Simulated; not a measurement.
Clamped-ion strain scan in MnPt

Computed with an electronic-structure code, DFT PBEsol, scalar-relativistic, plane waves, PAW. The runs took a 420 eV cutoff, a Γ-centred 20×20×18 mesh and Gaussian smearing (0.15 eV). Spin–orbit coupling is left out, which matters for the heavy elements here. Collinear spins, started from moments 4.1, 0.5 μB in atom order; the magnetic state may not be the lowest. Energies are free energies at this smearing, counted from the undisturbed cell; pressure is positive in compression.

Reference structure (relaxed at this level; with this scan's settings it stands at -0.2 GPa; it needn't be the usual structure):

```yaml
crystal:
  lattice:
    - [2.87608, 0.00000, 0.00000]
    - [0.00000, 2.87608, 0.00000]
    - [0.00000, 0.00000, 3.48793]
  atoms:
    - { symbol: Mn, position: [0.00000, 0.00000, 0.00000] }
    - { symbol: Pt, position: [0.50000, 0.50000, 0.50000] }
```

The cell is strained by ε times the Voigt pattern (0, 0, 1, 0, 0, 0) (xx, yy, zz, yz, xz, xy; engineering shear) with fractional coordinates fixed. The cell is metallic on the mesh throughout.

| ε | ΔE (meV/atom) | stress summed along the pattern (GPa, tension positive) | pressure (GPa) | moment (μB/cell) |
| --- | --- | --- | --- | --- |
| -0.1000 | 131.6 | -31.34 | 26.0 | 4.14 |
| -0.0500 | ? | ? | 11.1 | 4.24 |
| 0.0000 | 0.0 | 0.23 | -0.2 | 4.28 |
| 0.0250 | 7.4 | 6.21 | -4.8 | 4.29 |
| 0.0750 | 58.1 | 15.84 | -12.1 | 4.29 |

**Question.** Give the withheld values.

**Answer.** ΔE (meV/atom) at ε = -0.0500: 30.3; stress summed along the pattern (GPa, tension positive) at ε = -0.0500: -14.14.

Cost: 5 runs of about 5.1 core-minutes in all, on Intel Xeon Platinum 8488C (Sapphire Rapids) (shared hosts).